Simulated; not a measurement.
The system is InTe.

```
Te In
1.0
     0.00000    3.08000    3.08000
     3.08000    0.00000    3.08000
     3.08000    3.08000    0.00000
Te In
1 1
Direct
  0.50000 0.50000 0.50000
  0.00000 0.00000 0.00000
```

Base run:

```yaml
Program: an electronic-structure code
Functional: PBE
Potentials_or_basis: built-in PAW
Cutoff: 300 eV
Density_cutoff: 1200 eV
k_mesh: 8 × 8 × 8
Occupations: fermi-dirac, width 0.05 eV
Spin: no spin polarisation
```

Its results: band gap on the k mesh none (metal or under the smearing width); pressure 3.1 GPa.

Task: The run is repeated on the same cell with these changes: functional from PBE to r2SCAN; cutoff from 300 eV to 500 eV (not typed: the program's choice for these potentials). What comes out?

Result: Band gap on the k mesh none (metal or under the smearing width); pressure 1.9 GPa.

Caveats: the pressure holds a Pulay correction of +4.1 GPa for the finite cutoff (some runs); the cutoff lies under the one recommended for these potentials (some runs); the PAW data sets come from PBE, with cores solved anew for the run's functional, which leaves a small shift of forces and pressure (some runs).

Timing: of two timed runs behind this (inputs of 2 atoms), the shorter took 0.82 s of wall time and the longer 4.2 s, on 2 threads of Arm Neoverse V2. Among them: PBE single point, 0.82 s. The hosts were shared, so the times are rough. The program was a development build.
